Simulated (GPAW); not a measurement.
ErBi in GPAW: the effect of fixed moment (muB a cell)

The system is ErBi.

```
Bi Er
1.0
     0.00000    3.09300    3.09300
     3.09300    0.00000    3.09300
     3.09300    3.09300    0.00000
Bi Er
1 1
Direct
  0.00000 0.00000 0.00000
  0.50000 0.50000 0.50000
```

Alike in all runs:

```yaml
Program: GPAW 26.7.0
Task: single point
Functional: PBE
Potentials_or_basis: GPAW PAW data sets (gpaw-data 1.2.1)
Cutoff: 800 eV
Basis: pw
k_mesh: 8 × 8 × 8
Occupations: fermi-dirac, width 0.05 eV
```

| fixed moment (muB a cell) | spin | starting moments | fixed moment | energy over the lowest run (meV/atom) | pressure (GPa) |
| --- | --- | --- | --- | --- | --- |
| 0 | collinear spin, zero start | [0.0, 0.0] μB | 0 μB | 434.7 | 5.1 |
| 0.75 | collinear spin, ferromagnetic start | [0.0, 0.75] μB | 0.75 μB | ? | ? |
| 1.5 | collinear spin, ferromagnetic start | [0.0, 1.5] μB | 1.5 μB | 161.9 | 5.8 |
| 2.25 | collinear spin, ferromagnetic start | [0.0, 2.25] μB | 2.25 μB | 0.0 | 5.4 |
| 3 | collinear spin, ferromagnetic start | [0.0, 3.0] μB | 3 μB | 21.3 | 5.4 |
| 3.75 | collinear spin, ferromagnetic start | [0.0, 3.75] μB | 3.75 μB | 400.5 | 5.3 |

Question: What does the run with fixed moment (muB a cell) 0.75 give?

Answer: Energy over the lowest run 327.6 meV/atom; pressure 5.5 GPa.

Worked out: The energy over the lowest run follows no smooth curve through the other rows. The pressure follows no smooth curve through the other rows.

Caveats: one-centre terms of the f shell are cut off; the magnetic or orbital state may not be the lowest; the total moment is fixed, so each spin has its own Fermi level; the run has no moments, though such compounds are often magnetic (some runs); a magnetic state may lie lower (some runs).

Cost: 6 timed runs behind this (PBE single point; inputs of 2 atoms) needed 1.9 to 3 min of wall time each (median 2.3 min), on one thread of Intel Xeon Platinum 8488C (Sapphire Rapids). The hosts were shared with other jobs.
